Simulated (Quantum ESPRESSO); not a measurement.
# ScF3: zone-centre phonons and dielectric response under several settings

```
Sc F
1.0
     4.01245    0.00000    0.00000
     0.00000    4.01245    0.00000
     0.00000    0.00000    4.01245
Sc F
1 3
Direct
  0.00000 0.00000 0.00000
  0.00000 0.00000 0.50000
  0.00000 0.50000 0.00000
  0.50000 0.00000 0.00000
```

All runs used Quantum ESPRESSO 7.5; k mesh 4 × 4 × 4, shifted; no spin polarisation; occupations smeared at first, fixed for the response.

| level | potentials | geometry | cutoff (eV) | volume (Å³/atom) | lowest optical mode without the field (cm⁻¹) | highest optical mode without the field (cm⁻¹) | highest mode with the field (cm⁻¹) | ε∞ (mean) | ε0 (mean) | Born charge of atom 1 (e) |
| --- | --- | --- | --- | --- | --- | --- | --- | --- | --- | --- |
| PBE | PseudoDojo 0.4.1 SR PBE standard | given cell, atoms relaxed | 1143 | 16.15 | 122 | 476 | 681 | 2.22 | 8.2 | 3.98 |
| PBEsol | PseudoDojo 0.4.1 SR PBEsol standard | relaxed cell | 1143 | 16.20 | 131 | 449 | 662 | 2.23 | 8.3 | 3.98 |
| PBEsol | PseudoDojo 0.4.1 SR PBEsol standard | given cell, atoms relaxed | 1143 | 16.15 | ? | ? | ? | ? | ? | ? |
| PBE | SSSP 1.3 efficiency PBE | relaxed cell | 816 | 16.85 | 134 | 429 | 641 | 2.22 | 8.3 | 3.97 |

Task: What stands in the row left open?

Result: Lowest optical mode without the field 130 cm⁻¹; highest optical mode without the field 453 cm⁻¹; highest mode with the field 666 cm⁻¹; ε∞ 2.23; ε0 8.3; Born charge of atom 1 3.98 e.

Caveats: the cell is more than 3 GPa from zero pressure, which shifts response properties (some runs).

Wall time of the runs: PBE phonon run (2 runs), 2.8 to 2.9 min each; PBEsol phonon run (2 runs), 3 to 3.2 min each. They ran on one thread of Intel Xeon Platinum 8488C (Sapphire Rapids). Each time covers all that its run computed. The hosts were shared, so the times are rough.
